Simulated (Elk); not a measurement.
An Elk run on NdAl with settings drawn from a wide range, so not all are converged; totals and levels move with the basis, and no second program has checked them. These are results of DFT, PBEsol, all-electron APW+lo, Dirac cores, scalar-relativistic bands (Elk 11.2.3 with local patches), not measurements. Elk's input is in atomic units.

Command: `OMP_NUM_THREADS=1 elk` The run took 2.6 min on 1 thread of Arm Neoverse N1, with other jobs on the host, peak memory 0.13 GiB.

```
tasks
  0
  110
  115
  15
  10

xctype
  22

rgkmax
  7

gmaxvr
  16

lmaxapw
  12

lmaxo
  8

lmaxi
  2

nrmtscf
  1

nempty
  8

epspot
  1e-06

epsengy
  1e-05

maxscl
  100

swidth
  0.001

stype
  0

lradstp
  4

mixtype
  1

hmaxvr
  4

reducebf
  0.5

spinpol
  .true.

tforce
  .false.

sppath
  './'

avec
  7.13451072246 0.00000000000 0.00000000000
  0.00000000000 7.13451072246 0.00000000000
  0.00000000000 0.00000000000 7.13451072246

atoms
  2
  'Nd.in'
  1
  0.000000000000 0.000000000000 0.000000000000   0.000 0.000 -2.000
  'Al.in'
  1
  0.500000000000 0.500000000000 0.500000000000   0.000 0.000 0.000

ngridk
  5 5 5

wplot
  120 100 1
  -0.55 0.3
```

Muffin-tin radii in the species files: Al 2.09, Nd 2.66 bohr.

The cell is the one relaxed in the Materials Project (mp-12793), not relaxed further here; entries there can be hypothetical. The listed cell was then made from it by scaling, straining or moving an atom.

Problem. What does the run give?

Solution. It did not converge (100 SCF iterations).
```
Warning(gndstate): failed to reach self-consistency after 100 loops
```
